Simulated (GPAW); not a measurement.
Runs of GPAW 26.7.0 on MnPt3. Symmetry: Pm-3m, No. 221, cubic system. The conventional cell has a = 3.900 Å, b = 3.900 Å, c = 3.900 Å, α = 90.00°, β = 90.00°, γ = 90.00°. Around Pt (site symmetry 4/mmm) lie 8 Pt at 2.76 Å and 4 Mn at 2.76 Å. Mn (site symmetry m-3m) has 12 Pt at 2.76 Å as nearest neighbours. 

| cell | target pressure | gap on the mesh (eV) | pressure (GPa) | moment (μB) |
| --- | --- | --- | --- | --- |
| relaxed to 20 GPa | 20 GPa | none | 20.0 | (b) |
| relaxed to 2 GPa | 2 GPa | none | 2.0 | (a) |
| relaxed to 30 GPa | 30 GPa | none | 30.0 | 3.95 |
| relaxed to 10 GPa | 10 GPa | none | 9.9 | 4.00 |
| relaxed to 5 GPa | 5 GPa | none | 5.0 | 4.03 |
| relaxed | - | none | 0.2 | 4.08 |

Alike in all rows: task relaxation of cell and atoms; level PBEsol; potentials or basis PAW data sets generated in the run's folder for this functional, pw; spin collinear, ferromagnetic start; k mesh 5 × 5 × 5; cutoff (eV) 600; smearing fermi-dirac 0.05 eV.

Q: Fill in the values left out.

A: (a) 4.06; (b) 3.97.

Caveats: each step starts from the last one's moments, so a moment once lost doesn't come back; the real-space grid changes only in steps as the cell moves.

A k mesh can miss the band edges, and the runs leave out spin-orbit coupling on Pt.

A gap of «none» marks a metal or a gap under the smearing width.

Runs at the PBE level aren't shown here.

Run times: 6 timed runs behind this (PBEsol cell relaxation; inputs of 4 atoms) needed 3.1 to 5 min of wall time each (median 4 min), on one thread of Arm Neoverse V1. The hosts were shared with other jobs, which can slow a run.
